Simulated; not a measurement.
C: energy above lowest point as volume scale varies

Free energy against uniform scaling of the volume at fixed shape and fractions; periodic cell, basis, potentials, k mesh and filling as listed. The results are calculated, by an electronic-structure code.

The cell before it is scaled or strained (space group R-3m, No. 166):
```
cell vectors (Å)
   1.2373     0.7143     8.3101
  -1.2373     0.7143     8.3101
   0.0000    -1.4287     8.3101
atoms (fractions of the cell vectors)
C   0.91283  0.91283  0.91283
C   0.24615  0.24615  0.24615
C   0.75385  0.75385  0.75385
C   0.08717  0.08717  0.08717
```

Settings of every row: functional x:pbesol c:lyp; dispersion none; accuracy medium; potentials PAW; wave cutoff 326.54 eV; density cutoff 1306.1 eV; k mesh 11x11x11; k shift 0x0x0; occupations fermi dirac; smearing width 0.15 eV; spin none; xc grid level 3.

Limits: a layered crystal: even scaling strains the bonds within the layers, so this curve is stiffer than the crystal under pressure; cutoff under the advised one; the cell comes from a prototype or a list of computed structures and needn't be the stable phase.

```
row  volume scale  V (Å³/atom)  energy above lowest point (meV/atom)
  1        0.9406       10.363                                  21.3
  2        0.9703        10.69                                     3
  3             1       11.017                                     0
  4        1.0297       11.344                                  10.1
  5        1.0594       11.672                                     ?
```

Question: what energy above lowest point should row 5 give?

Worked fit of energy above lowest point. Take u = (V_r/V)^(2/3) − 1 with V_r = 10.854 Å³ an atom, which is twice the finite (Eulerian) strain; such expansions in the strain, on which the Birch-Murnaghan equation of state is built, carry the rest volume and the bulk modulus. The shown rows have u = 0.03134, 0.0102, -0.00989, -0.02901. Least squares give energy above lowest point = −0.27 + 145.1 × u + 17330 × u² meV/atom; a straight line predicts inner rows, each left out in turn, worse (root mean square 10 against 0.025 meV/atom). All shown rows lie on it to the printed digit. Its lowest point lies at u = -0.0042, or V = 10.92 Å³ an atom, and the curvature there gives the bulk modulus at fixed shape and fractions, B = (4/9)(1 + u)² E″(u)/V = 224 GPa. Letting shape and atoms relax would as a rule lower it, by much in layered, chain or molecular crystals. The withheld row has u = -0.04728, so the fit gives −0.27 + 145.1 × (-0.04728) + 17330 × (-0.04728)² = 31.6 meV/atom.

The calculation gave 31.9 meV/atom. The fit lies 0.3 meV/atom (0.94 % of the column's range) below it; its largest miss of a shown row is 0.0 meV/atom. This row lies beyond the range of the fit.

Time and hardware: 5 timed runs behind this (inputs of 4 atoms) took 3.1 to 3.6 s of wall time each (median 3.5 s), on one thread of Arm Neoverse V2. The hosts were shared, and the program was a development build.
